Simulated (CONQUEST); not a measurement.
Crystal: PbS.

```xyz
8
Lattice="4.1599 0.0000 0.0000 0.0000 4.2793 0.0000 0.0000 0.0000 11.9826" Properties=species:S:1:pos:R:3 pbc="T T T"
Pb    0.0000    1.0698    1.5645
Pb    2.0800    1.0698    7.5558
Pb    0.0000    3.2095   10.4181
Pb    2.0800    3.2095    4.4268
S     0.0000    1.0698    4.2514
S     2.0800    1.0698   10.2427
S     0.0000    3.2095    7.7312
S     2.0800    3.2095    1.7399
```

Measurements of this composition are mostly on another form, of space group No. 225.

* Program: CONQUEST 1.3
* Task: single point
* Functional: PBE
* Potentials or basis: PseudoDojo NC PBE, SZP, grid cutoff 120 Ha
* k mesh: 7 × 6 × 3
* Occupations: fermi-dirac, width 0.05 eV
* Spin: no spin polarisation

On this cell: pressure 2.7 GPa; largest force 0.451 eV/Å; band gap on the k mesh 1.13 eV.

The same run follows on a disturbed copy (atoms moved at random, drawn with an rms of 0.05 Å):

```
Pb S
1.0
     4.15991    0.00000    0.00000
     0.00000    4.27932    0.00000
     0.00000    0.00000   11.98259
Pb S
4 4
Direct
  0.00763 0.24860 0.12731
  0.50763 0.24860 0.62731
  0.49267 0.75282 0.36904
  0.99267 0.75282 0.86904
  0.01466 0.24715 0.34982
  0.51466 0.24715 0.84983
  0.49313 0.75218 0.14507
  0.99313 0.75218 0.64507
```

Task: What does the disturbed cell give?

Result: The energy moves by +7.4 meV/atom; pressure 2.8 GPa; largest force 0.645 eV/Å; band gap on the k mesh 1.06 eV.

Forces in eV/Å, atoms in the order of the input:
```
Pb  -0.091  0.036 -0.441
Pb  -0.091  0.036 -0.441
Pb   0.132 -0.045  0.336
Pb   0.132 -0.045  0.336
S   -0.222  0.056  0.603
S   -0.222  0.056  0.603
S    0.191 -0.050 -0.501
S    0.191 -0.050 -0.501
```

Stress tensor (GPa, compression positive):
```
 1.88 -0.06 -0.08
-0.06  2.06  0.07
-0.08  0.07  4.46
```

Caveats: the atomic basis is small; spin-orbit coupling is left out, which as a rule narrows the gap of such compounds by several tenths of an eV; an odd mesh through Γ misses points on the zone boundary, where band edges often lie; the basis of atomic orbitals isn't converged, which shifts pressures, moduli and gaps; the box holds several primitive cells, so bands are folded and the points are those of the box's own zone (some runs); this functional lacks dispersion, which binds the layers, so the pressure and a relaxed spacing across them are unreliable (some runs).

Of two timed runs behind this (PBE single point), the shorter needed 47 s of wall time and the longer 48 s, on one thread of Intel Xeon Platinum 8375C (Ice Lake). Launch command: `Conquest`. The hosts were shared, so the times are rough.
